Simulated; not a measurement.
# B2W: further runs on the relaxed cell

One table from this session's results is given with a row withheld; the runs are named, their logs left out.

Program: an electronic-structure code. Level of theory: DFT PBE, scalar-relativistic, plane waves, PAW. These are calculated values, not measurements.

## The starting structure

Symmetry: P6_3/mmc, No. 194, hexagonal system. Conventional cell: a = 3.017 Å, b = 3.017 Å, c = 14.057 Å, α = 90.00°, β = 90.00°, γ = 120.00°. B (site symmetry 3m) is surrounded by 3 B at 1.86 Å and 4 W at 2.22 to 2.35 Å. Around B (site symmetry -6m2) lie 3 B at 1.74 Å and 6 W at 2.38 Å. W (site symmetry 3m) has 10 B at 2.22 to 2.38 Å as nearest neighbours.

Structure file:

```cif
data_structure
_symmetry_space_group_name_H-M 'P6_3/mmc'
_symmetry_Int_Tables_number 194
_cell_length_a 3.0173
_cell_length_b 3.0173
_cell_length_c 14.0565
_cell_angle_alpha 90.000
_cell_angle_beta 90.000
_cell_angle_gamma 120.000
_cell_volume 110.83
loop_
_atom_site_label
_atom_site_type_symbol
_atom_site_symmetry_multiplicity
_atom_site_Wyckoff_symbol
_atom_site_fract_x
_atom_site_fract_y
_atom_site_fract_z
_atom_site_occupancy
B1 B 4 f 0.33333 0.66667 0.97707 1
B2 B 2 d 0.33333 0.66667 0.75000 1
B3 B 2 b 0.00000 0.00000 0.25000 1
W1 W 4 f 0.33333 0.66667 0.13511 1
```

This cell was relaxed beforehand with the same method: volume 9.24 Å³/atom, gap on the mesh none (metal).

Set-up of the first run:

Contents of input.yaml:

```yaml
crystal:
  lattice:
    - [2.9867979682, 0.0, 0.0]
    - [-1.4933989841, 2.5866429164, 0.0]
    - [0.0, 0.0, 13.9145513263]
  atoms:
    - { symbol: B, position: [0.3333333333, 0.6666666667, 0.9770657505] }
    - { symbol: B, position: [0.6666666667, 0.3333333333, 0.4770657505] }
    - { symbol: B, position: [0.3333333333, 0.6666666667, 0.5229342495] }
    - { symbol: B, position: [0.6666666667, 0.3333333333, 0.0229342495] }
    - { symbol: B, position: [0.3333333333, 0.6666666667, 0.75] }
    - { symbol: B, position: [0.6666666667, 0.3333333333, 0.25] }
    - { symbol: B, position: [0.0, 0.0, 0.25] }
    - { symbol: B, position: [0.0, 0.0, 0.75] }
    - { symbol: W, position: [0.3333333333, 0.6666666667, 0.1351121797] }
    - { symbol: W, position: [0.6666666667, 0.3333333333, 0.6351121797] }
    - { symbol: W, position: [0.3333333333, 0.6666666667, 0.3648878203] }
    - { symbol: W, position: [0.6666666667, 0.3333333333, 0.8648878203] }
basis:
  ecutwfc: 420
kpoints:
  mp_grid: { grid: [15, 15, 4] }
hamiltonian:
  xc: pbe
scf:
  occupations: { method: gaussian, width: 0.1 }
output:
  forces: true
  stress: true
  eigenvalues: true
relax:
  adjacent_minimum: "off"
  f_tol: 0.01
  max_steps: 30
  cell: { stress_tol: 0.1, fix: [volume] }
```

On the command line:

```
dft run input.yaml --threads 2 --pin off --max-ram 5120MiB --backend cpu --events-out ev --progress --plain --runs-dir out
```

Among the steps run: The cell scaled to 0.97 of its volume; Point at V/V0 = 1.03; Point at V/V0 = 0.94; Volume × 1.06; The cell scaled to 0.91 of its volume; The cell scaled to 1.10 of its volume; The cell scaled to 0.88 of its volume.

One table of the session follows, with a row left open; its other results are not shown here.

It belongs to the step «Fit of the equation of state». 

| volume (Å³/atom) | energy above the lowest point (meV/atom) | pressure (GPa) |
| --- | --- | --- |
| 8.127 | 164.4 | 52.91 |
| 8.404 | ? | ? |
| 8.681 | 36.8 | 22.44 |
| 8.958 | 8.7 | 10.38 |
| 9.235 | 0.0 | 0.01 |
| 9.513 | 7.9 | -8.91 |
| 9.790 | 30.1 | -16.56 |
| 10.159 | 78.6 | -25.12 |

Estimate the missing values for volume (Å³/atom) = 8.404.

Worked estimate for «energy above the lowest point (meV/atom)». A straight line through the neighbours (8.127, 164.4) and (8.681, 36.8) gives 164.4 + (36.8 − 164.4) × (8.404 − 8.127) / (8.681 − 8.127) = 100.6; a parabola fitted to 3 rows on both sides gives 88.7.

The run gave: energy above the lowest point (meV/atom): 87.5; pressure (GPa): 36.51. In «energy above the lowest point (meV/atom)» the line misses by +13.1 and the parabola by +1.2.

Wall time of the runs with 12 atoms in the input, where recorded: PBE fixed-volume relaxation (7 runs), 40 to 58 s each; PBE cell relaxation, 48 s. They ran on 2 threads of Arm Neoverse V2. The times give a sense of scale, and aren't a controlled comparison. The hosts were shared with other jobs. The program was a development build.
